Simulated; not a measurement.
HfCo:

```
Hf Co
1.0
     3.16400    0.00000    0.00000
     0.00000    3.16400    0.00000
     0.00000    0.00000    3.16400
Hf Co
1 1
Direct
  0.50000 0.50000 0.50000
  0.00000 0.00000 0.00000
```

Base run:

| Property | Result |
| --- | --- |
| Program | unnamed code |
| Functional | PBE |
| Potentials or basis | built-in PAW |
| Cutoff | 420 eV (not typed: the program's choice for these potentials) |
| k mesh | 7 × 7 × 7 |
| Occupations | fermi-dirac, width 0.05 eV |
| Spin | collinear spin, ferromagnetic start |
| Starting moments | [0.0, 4.0] μB |
| Fixed moment | 4 μB |

Its results: pressure 17.4 GPa; site moments Hf +0.74; Co +2.39 μB.

Task: The run is repeated on the same cell with these changes: fixed moment from 4 μB to 1.5 μB; moments at the start from [0.0, 4.0] to [0.0, 1.5]. What comes out?

Result: Pressure 2.2 GPa; site moments Hf +0.08; Co +1.32 μB.

Caveats: the total moment is fixed, so each spin has its own Fermi level; the thresholds are loose for stress.

Run times: of two timed runs behind this (PBE single point; inputs of 2 atoms), the shorter took 0.93 s of wall time and the longer 1.1 s, on 2 threads of Intel Xeon Platinum 8488C (Sapphire Rapids). The hosts were shared with other jobs. The program was a development build.
